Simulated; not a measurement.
# Ti2C (R-3m): a series of runs

Runs on Ti2C. Level: PBEsol. Tasks: density of states, phonons, elastic constants.

Everything below comes from runs of the program. Logs are shortened: lines on timing, memory, paths and dates and some standing lists are left out, and cuts for length are marked.

### 1 Starting point

The structure is trigonal, space group R-3m (No. 166). The conventional cell has a = 3.081 Å, b = 3.081 Å, c = 14.441 Å, α = 90.00°, β = 90.00°, γ = 120.00°. Ti (site symmetry 3m) has 3 C at 2.11 Å as nearest neighbours. Around C (site symmetry -3m) lie 6 Ti at 2.11 Å.

The cell comes from a database or a generator and needn't be the stable form of this composition.

### 2 Density of states, PBEsol

Input file input.yaml:

```yaml
crystal:
  lattice:
    - [1.540698181, 0.8895225095, 4.8137698526]
    - [-1.540698181, 0.8895225095, 4.8137698526]
    - [0.0, -1.7790450191, 4.8137698526]
  atoms:
    - { symbol: Ti, position: [0.75450217, 0.75450217, 0.75450217] }
    - { symbol: Ti, position: [0.24549783, 0.24549783, 0.24549783] }
    - { symbol: C, position: [0.5, 0.5, 0.5] }
kpoints:
  mp_grid: { grid: [10, 10, 10] }
scf:
  occupations: { method: fermi_dirac, width: 0.05 }
hamiltonian:
  xc: pbesol
  pseudopotentials: { kind: all_electron, datasets: crystal }
output:
  forces: true
  stress: true
  eigenvalues: true
  dos: { projected: false, de: 0.1, e_range: [-14, 10] }
```

Potentials or basis: all-electron PAW datasets made for the crystal.

Run with:

```
$ dft run input.yaml --threads 2 --pin off --max-ram 8192MiB --backend cpu --events-out ev --progress --plain --runs-dir out
```

Output:

```text
Warning: RAYON_NUM_THREADS=2 ignored (pool sized by the plan → 2); use --threads N
basis.fft_grid_basis auto: the FFT boxes are laid along the combinations [[1, 0, -1], [0, 1, -1], [0, 0, 1]] of the cell's own vectors, 3.081, 3.081 and 5.132 Å long. The dense box has 20×20×32 points. Along the cell's own vectors, as sized, it would have 32×32×32, 2.56 times as many. Of the 12 symmetry operations that the crystal satisfies within crystal.symmetry.tolerance (time reversal apart; of a slab, those that keep its plane) the dense box along the cell's own vectors carries 12, and the one as laid loses 8 of those. basis.fft_grid_basis: typed keeps the cell's own vectors: state it where this run's energies or levels are differenced outside the engine with another run's, or held beside a run that keeps those vectors.
hamiltonian.pseudopotentials.datasets: crystal makes datasets for this crystal and solves the spheres of its atoms anew in each pass: cutoff 340.0 eV, the density's 1360.0 eV; for an error of 0.50 meV an atom under PBE, 1.5 meV for the cell; an energy difference from a run of another recipe may be off by several times the error for the cell, under r2SCAN by more, where some 0.1 meV an atom stays at smaller errors; C in spheres of 0.931 Å, 4 of its electrons in bands; Ti in spheres of 1.175 Å, 12 of its electrons in bands
band count auto-derived: 25 (N_el = 28.0; filled up to band 14; 18 by the electrons, moments and atoms)
Engine: dft, aarch64-unknown-linux-gnu
Pseudopotentials: kind: all_electron
Pseudopotential: Ti, paw, valence charge 12, recommended cutoff 340 eV (normal), crystal/all_electron/pbesol/scalar/gaussian/Ti, Koelling and Harmon's equation, gaussian nucleus
Pseudopotential: C, paw, valence charge 4, recommended cutoff 340 eV (normal), crystal/all_electron/pbesol/scalar/gaussian/C, Koelling and Harmon's equation, gaussian nucleus
Functional definition: PBEsol
  exchange = pbesol_x
  correlation = pbesol_c
Crystal: 3 atoms, lattice volume = 39.583 Å³
Basis set: ecut = 340 eV, 555 PW (Γ), FFT grids on a1−a3, a2−a3, a3, exchange–correlation on 40×40×64 points (8 copies of the dense FFT grid, shifted against one another)
Bands: 25, of which v1, the nominal top of the filled ones, is band 14 counted from 1 (13 counted from 0)
Symmetry: 12 space group operations
Space group: R-3m (ITA 166), of the structure as read, at distance tolerance 3.4e-5 Å
k-points: 116 of 1000
Non-local potential: Ti, projectors of the file, l = 0: 2, l = 1: 2, l = 2: 2
Non-local potential: C, projectors of the file, l = 0: 1, l = 1: 1
PAW form: soft (Blöchl's): semilocal exchange-correlation on the pseudo side does not see the compensation charge
PAW one-centre angular grid: Ti, 590 points (default); XC on its mesh's 1899 points in the sphere
PAW one-centre angular grid: C, 110 points (default); XC on its mesh's 1945 points in the sphere
Initial density: superposition of atomic densities (neutral atoms: chi_scale 0, normalization atom)
Initial wavefunctions: pseudopotential atomic-orbital guess
Functional: x = pbesol(κ = 0.804, μ = 0.12345679012345678), c = pbesol(β = 0.046)
iter 1 solved again at ethr=5.72e-2 eV; its pass at ethr=1.00e-1 eV (dr2=1.60e1 eV) is discarded
SCF iter   1: F=—  HF=-47453.340657 eV  |F-HF|=—  |Δ(HF+E_count)|=         —  Δρ=1.60e-1  dr2=1.64e1  ethr=5.72e-2  ⟨swp⟩=2.0  Hψ=14932  notcnv=0
preconditioner: auto → Kerker (q_TF=auto, 2.575 Å⁻¹)  [metal: Δε(μ)=0.072 eV  Ē_g=9.866 eV  σ=0.050 eV  W_gap=0.35  n_scr=14 (ndim 8)  ℏωp=20.4 eV  f_vac=0.000  D(μ)=1.14/eV (n_scr^D=2)]
SCF iter   2: F=—  HF=-47450.257152 eV  |F-HF|=—  |Δ(HF+E_count)|=    3.08e0  Δρ=4.00e-2  dr2=1.69e0  ethr=5.72e-2  ⟨swp⟩=2.9  Hψ=6012  notcnv=0
SCF iter   3: F=—  HF=-47449.933858 eV  |F-HF|=—  |Δ(HF+E_count)|=   3.23e-1  Δρ=2.18e-2  dr2=3.21e-1  ethr=6.02e-3  ⟨swp⟩=3.4  Hψ=6417  notcnv=0  defer=7
SCF iter   4: F=—  HF=-47449.886781 eV  |F-HF|=—  |Δ(HF+E_count)|=   4.71e-2  Δρ=7.05e-3  dr2=4.05e-2  ethr=1.15e-3  ⟨swp⟩=3.1  Hψ=7721  notcnv=0  defer=6
SCF iter   5: F=—  HF=-47449.876110 eV  |F-HF|=—  |Δ(HF+E_count)|=   1.07e-2  Δρ=3.65e-3  dr2=7.37e-3  ethr=1.45e-4  ⟨swp⟩=3.2  Hψ=6625  notcnv=0  defer=2
iter 6 solved again at ethr=3.62e-7 eV; its pass at ethr=2.63e-5 eV (dr2=1.01e-4 eV) is discarded
SCF iter   6: F=—  HF=-47449.877170 eV  |F-HF|=—  |Δ(HF+E_count)|=   1.06e-3  Δρ=5.71e-4  dr2=1.02e-4  ethr=3.62e-7  ⟨swp⟩=2.9  Hψ=12220  notcnv=0  defer=1
SCF iter   7: F=—  HF=-47449.877136 eV  |F-HF|=—  |Δ(HF+E_count)|=   3.37e-5  Δρ=2.05e-4  dr2=2.30e-5  ethr=3.62e-7  ⟨swp⟩=2.0  Hψ=4588  notcnv=0
SCF iter   8: F=—  HF=-47449.877132 eV  |F-HF|=—  |Δ(HF+E_count)|=   4.34e-6  Δρ=9.93e-5  dr2=4.05e-6  ethr=8.21e-8  ⟨swp⟩=3.0  Hψ=5142  notcnv=0
SCF iter   9: F=—  HF=-47449.877131 eV  |F-HF|=—  |Δ(HF+E_count)|=   8.50e-7  Δρ=1.85e-5  dr2=1.56e-7  ethr=1.44e-8  ⟨swp⟩=2.8  Hψ=4716  notcnv=0
SCF iter  10: F=-47449.877131 eV  HF=-47449.877131 eV  |F-HF|=2.20e-8  |Δ(HF+E_count)|=   2.81e-8  Δρ=9.69e-6  dr2=3.48e-8  ethr=5.57e-10  ⟨swp⟩=3.0  Hψ=5231  notcnv=0
SCF 1 converged in 10 iterations: F = -47449.877128 eV  dr2 = 3.48e-8
  Residual-converged pass: ⟨swp⟩=3.6  Hψ=5936  notcnv=0  max |occ|·‖R‖ = 6.4e-6 eV (tolerance 6.5e-6 eV)  dr2=3.55e-8  dr2_onsite=1.12e-8  max |Δocc| = 5.8e-10
SCF converged after 10 iterations
Free energy (F): -47449.877128 eV
Harris-Foulkes:  -47449.877128 eV  (|F-HF|=2.20e-8)
Internal energy: -47449.859938 eV  (E = F + TS)
E sigma→0 (E₀):  -47449.868533 eV
Entropy (-TS):   -0.017190 eV (-5.730 meV/atom)
Past the cutoff: the bands carry plane waves up to 1.75 times it, of which those up to 1.5 times it add -0.000430 eV an atom, each by itself; the spheres take 0.000176 eV an atom off the energy for waves past 1.75 times it
By the cutoff:   a pressure is off by up to 0.007 GPa (1.2 times the spheres' own share and the shells' term, over an atom's volume, and 0.004 GPa: a bound that held against runs at twice the plane waves)
Past the cutoffs: a stress includes 0.0020 GPa for waves and charges beyond them, in addition to the slope of what the spheres take
In the spheres:  the bands' charges fall short by 7.1e-7 e at most (sound up to 1e-3)
Fermi energy:    13.579064 eV
--- Per-component energies (eV) ---
  E_band       = -283.888556
  E_kinetic    = 475.647069
  E_local      = -1621.920189  (includes V_loc(G=0)·N_el)
  E_nonlocal   = 64.293694
  E_hartree    = 765.280394
  E_xc         = -194.185902
  E_vxc        = -253.778562  (∫ρ·V_xc dr)
  E_paw        = -47872.952575  (= ΣΔE_a)
  E_vpaw       = -3859.317644  (= ΣTr[D̂ρ^β])
  E_ewald      = -2446.640590
  E_smearing   = -0.017190  (= −TS)
  E_closure    = 3380.618161  (closes the sum)
  Σ components = -47449.877128   (vs F -47449.877128, Δ=0.00e0)
  The terms above E_closure are by the made datasets' own strengths, without shells solved beside the bands.
--- Forces (eV/Å), atoms counted from 1 ---
  atom   1  Ti     0.00000000    -0.00000000     0.18778673
  atom   2  Ti     0.00000000     0.00000000    -0.18778673
  atom   3  C      0.00000000     0.00000000     0.00000000
  max |Σ_I F_I| component: 2.63e-31 eV/Å
--- Stress (GPa, compression-positive) ---
       -4.883939       0.000000       0.000000
        0.000000      -4.883939      -0.000000
        0.000000      -0.000000      -4.212493
  P = ⅓ Tr σ = -4.6601 GPa (-46.601 kbar)
--- Band table (eV; the first three rows and the last of 116) ---
  k-point 0: bands = ["-42.9004", "-42.7972", "-19.5942", "-19.0708", "-19.0708", "-19.0214", "-18.9931", "-18.9931", "2.2390", "8.7159", "11.0281", "11.0281", "11.5488", "14.0559", "14.0559", "14.5750", "15.5144", "15.5144", "16.5866", "16.5866", "17.6456", "19.7634"]
  k-point 1: bands = ["-42.8938", "-42.7955", "-19.5769", "-19.1052", "-19.0786", "-19.0286", "-19.0257", "-19.0006", "2.3787", "8.8983", "10.4955", "11.0629", "11.9387", "13.8865", "14.1628", "14.6427", "15.1568", "15.5435", "16.5636", "16.6508", "17.8237", "19.6587"]
  k-point 2: bands = ["-42.8755", "-42.7915", "-19.5292", "-19.1913", "-19.1122", "-19.0988", "-19.0508", "-19.0200", "2.7460", "9.3876", "9.8548", "11.1277", "12.1344", "13.4483", "14.4617", "14.4836", "14.9258", "15.7135", "16.4867", "16.8483", "18.2559", "19.3876"]
  k-point 115: bands = ["-42.8721", "-42.8260", "-19.4168", "-19.2087", "-19.0469", "-19.0469", "-19.0174", "-19.0174", "2.5040", "7.9159", "11.1796", "11.1796", "12.6938", "13.7132", "14.4285", "14.4285", "15.3406", "15.3406", "15.6693", "15.6693", "18.1008", "20.1838"]
```

It took 12 s on 2 threads of Arm Neoverse V2, shared host; peak memory 0.66 GiB.

What came out:

```
Free energy            : -47449.8771 eV
Pressure               : -4.7 GPa
Largest force          : 0.188 eV/Å
Band gap on the k mesh : none (metal or under the smearing width)
```

Forces in eV/Å, atoms in the order of the input:
```
Ti   0.000  0.000  0.188
Ti   0.000  0.000 -0.188
C    0.000  0.000  0.000
```

Stress tensor (GPa, compression positive):
```
-4.88  0.00  0.00
 0.00 -4.88  0.00
 0.00  0.00 -4.21
```

Levels at points of the mesh, in eV from the Fermi level:
| k point | band 10 | band 11 | band 12 | band 13 | band 14 | band 15 | band 16 | band 17 | band 18 | band 19 |
| --- | --- | --- | --- | --- | --- | --- | --- | --- | --- | --- |
| (0.00, 0.00, 0.00) | -4.86 | -2.55 | -2.55 | -2.03 | 0.48 | 0.48 | 1.00 | 1.94 | 1.94 | 3.01 |
| (0.00, 0.00, -0.50) | -4.70 | -3.00 | -2.44 | -1.29 | -0.96 | 0.12 | 1.84 | 2.69 | 2.86 | 3.11 |
| (0.00, -0.50, -0.50) | -5.05 | -2.86 | -2.61 | -1.67 | -0.88 | 0.88 | 2.48 | 2.87 | 3.05 | 3.39 |
| (-0.50, -0.50, -0.50) | -5.66 | -2.40 | -2.40 | -0.89 | 0.13 | 0.85 | 0.85 | 1.76 | 1.76 | 2.09 |

States per cell in windows of 0.5 eV (zero at the Fermi level; states under -8 eV left out):
| from (eV) | total |
| --- | --- |
| -8.0 | 0.00 |
| -7.5 | 0.00 |
| -7.0 | 0.00 |
| -6.5 | 0.00 |
| -6.0 | 0.00 |
| -5.5 | 0.08 |
| -5.0 | 0.71 |
| -4.5 | 1.21 |
| -4.0 | 0.36 |
| -3.5 | 1.28 |
| -3.0 | 1.74 |
| -2.5 | 0.62 |
| -2.0 | 0.05 |
| -1.5 | 1.65 |
| -1.0 | 1.55 |
| -0.5 | 0.60 |
| 0.0 | 1.28 |
| 0.5 | 1.10 |
| 1.0 | 1.23 |
| 1.5 | 1.26 |
| 2.0 | 1.50 |
| 2.5 | 2.56 |
| 3.0 | 1.88 |
| 3.5 | 1.02 |
| 4.0 | 0.87 |
| 4.5 | 1.25 |
| 5.0 | 1.03 |
| 5.5 | 0.94 |
| 6.0 | 1.14 |
| 6.5 | 0.69 |
| 7.0 | 0.42 |
| 7.5 | 0.19 |

Caveat: the program warned that the printed levels may be off, so bands, gaps and densities of states are rough; the density of states is complete only up to the lowest level of the last band computed.

### 3 Phonons, PBEsol

Edit input.yaml of step 2 so:

```diff
@@ -15,7 +15,6 @@
   xc: pbesol
-  pseudopotentials: { kind: all_electron, datasets: crystal }
-output:
-  forces: true
-  stress: true
-  eigenvalues: true
-  dos: { projected: false, de: 0.1, e_range: [-14, 10] }
+  pseudopotentials: { kind: all_electron, lapw: { basis_error: 0.002 } }
+output: {}
+phonons:
+  method: fd
+  supercell: [1, 1, 1]
```

Potentials or basis: all-electron LAPW, scalar-relativistic.

Run with:

```
$ dft run input.yaml --threads 2 --pin off --max-ram 8192MiB --backend cpu --events-out ev --progress --plain --runs-dir out
```

Output:

```text
Warning: RAYON_NUM_THREADS=2 ignored (pool sized by the plan → 2); use --threads N
LAPW: plane waves up to 9.080 Å⁻¹, error target 2.0e-3 eV per atom; small_component_spin mean_spin; C in spheres of 0.893 Å, 6 of its electrons in bands, Dirac shells []; Ti in spheres of 1.156 Å, 18 of its electrons in bands, Dirac shells [] (how accurate: hamiltonian.pseudopotentials.lapw.basis_error, Limitations)
Engine: dft, aarch64-unknown-linux-gnu
Pseudopotentials: kind: all_electron
Pseudopotential: Ti, LAPW, valence charge 18, lapw/all_electron/scalar/gaussian/Ti, Koelling and Harmon's equation, gaussian nucleus
Pseudopotential: C, LAPW, valence charge 6, lapw/all_electron/scalar/gaussian/C, Koelling and Harmon's equation, gaussian nucleus
Functional definition: PBEsol
  exchange = pbesol_x
[... 96 lines left out ...]
  k-point 2: bands = ["-424.3315", "-424.3315", "-424.2964", "-424.2964", "-424.2964", "-424.2964", "-249.8737", "-42.8758", "-42.7917", "-19.5295", "-19.1915", "-19.1123", "-19.0990", "-19.0511", "-19.0202", "2.7458", "9.3876", "9.8548", "11.1278", "12.1344", "13.4483", "14.4617", "14.4837", "14.9257", "15.7136", "16.4867"]
  k-point 115: bands = ["-424.3315", "-424.3315", "-424.2964", "-424.2964", "-424.2964", "-424.2964", "-249.8737", "-42.8724", "-42.8262", "-19.4171", "-19.2090", "-19.0471", "-19.0471", "-19.0176", "-19.0176", "2.5038", "7.9159", "11.1798", "11.1798", "12.6938", "13.7131", "14.4285", "14.4285", "15.3407", "15.3407", "15.6693"]
--- Phonons: 3 displaced members + reference (amplitude 0.01 Å, Σ member SCF iterations 27) ---
  symmetry images taken by strict's conditions (phonons.symmetry_images: auto; settled by no image being taken that strict refuses)
  ASR residual: 7.096e-4 → 0.000e0 eV/Å²; symmetrization residual: 2.977e-4 eV/Å²
  largest component of a force at the reference: 1.9e-1 eV/Å
  ASR residual per site (eV/Å²): 4.26e-4 4.26e-4 7.10e-4
  Γ frequencies (cm⁻¹): 0.00 0.00 0.00 261.77 261.77 331.67 543.17 631.54 631.54
  density of states and harmonic sums: on the 23×23×23 q-mesh, interpolated from the force constants of a 1×1×1 supercell (no non-analytic term)
  largest difference from the sums on the solved wave vectors: F 3.85e-1 eV, S 6.43e-4 and C_V 2.58e-4 eV/K
  zero-point energy: 0.191629 eV/cell   skipped modes (ω ≤ 0): 36, of them read as no rigid motion or as one in doubt: 33 (5.425e-3 modes/cell left out, lowest 0.00 cm⁻¹)   left out of the sums: 6.30e-4 of the cell's modes: C_V's classical limit lies that fraction below 3 k_B per atom; for a crystal, a wire or a layer, F and S can be off by more, and a phonons.interpolated_qmesh denser along its periods is the remedy for the sampling
```

It took 3.6 min on 2 threads of Arm Neoverse V2, shared host; peak memory 0.83 GiB.

Results:

| Property | Result |
| --- | --- |
| Free energy | -47449.8755 eV |
| Largest force | 0.188 eV/Å |
| Band gap on the k mesh | none (metal or under the smearing width) |
| Highest phonon frequency at Γ | 632 cm⁻¹ |

Forces in eV/Å, atoms in the order of the input:
```
Ti   0.000  0.000  0.188
Ti   0.000  0.000 -0.188
C    0.000  0.000  0.000
```

Levels at points of the mesh, in eV from the Fermi level:
| k point | band 17 | band 18 | band 19 | band 20 | band 21 | band 22 | band 23 | band 24 | band 25 | band 26 |
| --- | --- | --- | --- | --- | --- | --- | --- | --- | --- | --- |
| (0.00, 0.00, 0.00) | -4.86 | -2.55 | -2.55 | -2.03 | 0.48 | 0.48 | 1.00 | 1.94 | 1.94 | 3.01 |
| (0.00, 0.00, -0.50) | -4.70 | -3.00 | -2.44 | -1.29 | -0.96 | 0.12 | 1.84 | 2.69 | 2.86 | 3.12 |
| (0.00, -0.50, -0.50) | -5.05 | -2.86 | -2.61 | -1.67 | -0.88 | 0.88 | 2.48 | 2.87 | 3.05 | 3.39 |
| (-0.50, -0.50, -0.50) | -5.66 | -2.40 | -2.40 | -0.89 | 0.13 | 0.85 | 0.85 | 1.76 | 1.76 | 2.09 |

Phonon frequencies in cm⁻¹ (negative: imaginary):
```
              q point                    frequencies
(0.000, 0.000, 0.000)  0 0 0 262 262 332 543 632 632
```

Caveat: a metal's response needs a denser mesh.

[end of part 1 of 2]
